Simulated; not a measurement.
AlIr:

```
Ir Al
1.0
     2.99455    0.00000    0.00000
     0.00000    2.99455    0.00000
     0.00000    0.00000    2.99455
Ir Al
1 1
Direct
  0.50000 0.50000 0.50000
  0.00000 0.00000 0.00000
```

The cell comes from a database or a generator and needn't be the stable form of this composition.

Base run:

```yaml
Program: an electronic-structure code
Functional: r2SCAN0
Potentials_or_basis: built-in PAW
Cutoff: "500 eV (not typed: the program's choice for these potentials)"
k_mesh: 5 × 5 × 5
Occupations: fermi-dirac, width 0.05 eV
Spin: no spin polarisation
```

Its results: band gap on the k mesh 2.29 eV, indirect (least direct gap 3.88 eV); pressure -6.9 GPa.

After a change of settings the same cell gave: band gap on the k mesh 1.09 eV, indirect (least direct gap 1.75 eV); pressure -7.1 GPa. Which change was it?
A. functional from r2SCAN0 to HSE06; cutoff from 500 eV (not typed: the program's choice for these potentials) to 420 eV (not typed: the program's choice for these potentials)
B. functional from r2SCAN0 to LDA; cutoff from 500 eV (not typed: the program's choice for these potentials) to 420 eV (not typed: the program's choice for these potentials)
C. functional from r2SCAN0 to r2SCAN
D. functional from r2SCAN0 to PBEsol; cutoff from 500 eV (not typed: the program's choice for these potentials) to 420 eV (not typed: the program's choice for these potentials)

B.

r2SCAN0 gives the wider gap, since exact exchange removes part of the self-interaction.

Caveats: odd divisions of the mesh miss points on the zone boundary, where band edges often lie, so the gap on the mesh can be too wide; spin-orbit coupling is left out, which moves the levels of the heavy elements; the PAW data sets come from PBE, with cores solved anew for the run's functional, which leaves a small shift of forces and pressure; the density of states is complete only up to the lowest level of the last band computed; the thresholds are loose for stress (some runs).

Runs at the PBE level aren't shown here.

Cost: 6 timed runs behind this (inputs of 2 atoms) took 0.31 to 4.8 s of wall time each (median 2.1 s), on 2 threads of AMD EPYC 9R45 (Zen 5). Launch command: `dft run input.yaml --threads 2 --pin off --max-ram 5632MiB --backend cpu --events-out ev --progress --plain --runs-dir out`. The hosts were shared, so the times are rough. The program was a development build.
